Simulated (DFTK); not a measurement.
InP under changes of volume

One of the cells (25.167 Å³/atom); the others are scaled copies at fixed shape and fractional positions:

```xyz
2
Lattice="0.0000 2.9305 2.9305 2.9305 0.0000 2.9305 2.9305 2.9305 0.0000" Properties=species:S:1:pos:R:3 pbc="T T T"
In    0.0000    0.0000    0.0000
P     4.3957    4.3957    4.3957
```

* Program: DFTK 0.8.2
* Functional: BLYP
* Potentials or basis: in-house norm-conserving set (PBE, scalar relativistic)
* Cutoff: 952 eV
* k mesh: 5 × 5 × 5
* Occupations: fermi-dirac, width 0.05 eV
* Spin: no spin polarisation

```csv
volume (Å³/atom),energy over the lowest point (meV/atom),pressure (GPa),gap on the mesh (eV)
23.657,134.08,12.5,0.97
24.160,98.08,10.4,0.85
24.663,68.30,8.6,0.74
25.167,44.13,6.9,0.62
25.670,25.01,5.3,0.51
26.173,?,?,?
26.677,0.00,2.7,0.28
```

Task: What does the run at 26.173 Å³/atom give?

Result: Energy over the lowest point 10.45 meV/atom; pressure 4.0 GPa; gap on the mesh 0.39 eV.

Worked out: A Birch-Murnaghan fit of order 3 (a polynomial in V^(-2/3)) to the other rows has no minimum within the range. It gives 10.47 meV/atom at 26.173 Å³/atom, against the run's 10.45, and -dE/dV = 4.0 GPa, against 4.0. A straight line through the other rows of the gap, of slope -5.73 eV per unit of ln V (its deformation potential), gives 0.39 eV, against the run's 0.39.

Energies are extrapolated to zero smearing.

Caveats: the minimum lies near or beyond the end of the volumes run; the potentials were made for another functional, which shifts forces and pressure; spin-orbit coupling is left out, which moves the levels of the heavy elements.

Cost: 7 timed runs behind this (BLYP single point; inputs of 2 atoms) needed 31 to 46 s of wall time each (median 42 s), on one thread of Intel Xeon Platinum 8559C (Emerald Rapids). Launch command: `julia --threads=1 run.jl`. The hosts were shared, so the times are rough.
